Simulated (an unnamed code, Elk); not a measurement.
Do two all-electron codes agree on CuPd?

```
CELL_PARAMETERS angstrom
2.98800 0.00000 0.00000
0.00000 2.98800 0.00000
0.00000 0.00000 2.98800
ATOMIC_POSITIONS crystal
Cu 0.00000 0.00000 0.00000
Pd 0.50000 0.50000 0.50000
```

Atom numbers follow the list: Cu1, Pd2.

Conventional cell: a = 2.988 Å, b = 2.988 Å, c = 2.988 Å, α = 90.00°, β = 90.00°, γ = 90.00°. Cu (atom 1) has 8 Pd at 2.59 Å as nearest neighbours. Pd (atom 2) is surrounded by 8 Cu at 2.59 Å.

The cell is COD entry 9008813, as deposited and not checked against the literature; nothing was relaxed.

Spin polarisation is left out, and whether a magnetic state lies lower isn't shown here.

All numbers are computed: DFT, PBE, all-electron LAPW, scalar-relativistic (unnamed code); DFT, PBE, all-electron APW+lo, Dirac cores, scalar-relativistic bands (Elk 11.2.3 with local patches).

For LAPW: a Γ-centred 14×14×14 k mesh, Fermi–Dirac smearing of 0.05 eV, basis error target 0.25 meV/atom, no spin polarisation. Elk uses a Γ-centred 10×10×10 k mesh, Fermi–Dirac smearing of 0.0544 eV, R·Kmax = 8 on the mean sphere radius, lmax = 10.

Levels are in eV from the Fermi level of each run, named by the unnamed code's filling and matched by band index.

```json
{"quantity": "third level below zero at Γ (0.000, 0.000, 0.000)", "unnamed code": "-0.121", "Elk": "-0.152", "difference": "-0.031"}
{"quantity": "third level below zero at X (0.000, 0.500, 0.000)", "unnamed code": "-1.570", "Elk": "-1.589", "difference": "-0.019"}
{"quantity": "highest filled level at X (0.000, 0.500, 0.000)", "unnamed code": "-0.588", "Elk": "-0.617", "difference": "-0.029"}
{"quantity": "lowest empty level at X (0.000, 0.500, 0.000)", "unnamed code": "1.112", "Elk": "1.076", "difference": "-0.036"}
{"quantity": "third level below zero at M (0.500, 0.500, 0.000)", "unnamed code": "-1.233", "Elk": "-1.259", "difference": "-0.026"}
{"quantity": "highest filled level at M (0.500, 0.500, 0.000)", "unnamed code": "-0.255", "Elk": "-0.286", "difference": "-0.031"}
{"quantity": "lowest empty level at M (0.500, 0.500, 0.000)", "unnamed code": "0.032", "Elk": "0.007", "difference": "-0.025"}
{"quantity": "third empty level at M (0.500, 0.500, 0.000)", "unnamed code": "0.851", "Elk": "0.798", "difference": "-0.053"}
```

Q: How closely do the listed levels (all under 8 eV) agree, and where least?

A: On average within 31 meV; the largest difference is 53 meV, for the third empty level at M (0.500, 0.500, 0.000). Mesh, smearing or basis can differ between the runs, so the differences give a measure of numerical error and don't rank the programs.

Wall-clock with 2 atoms in the input: unnamed code, 60 s, on one thread (processor not recorded). Time covers all that its run computed. The unnamed code was a development build.
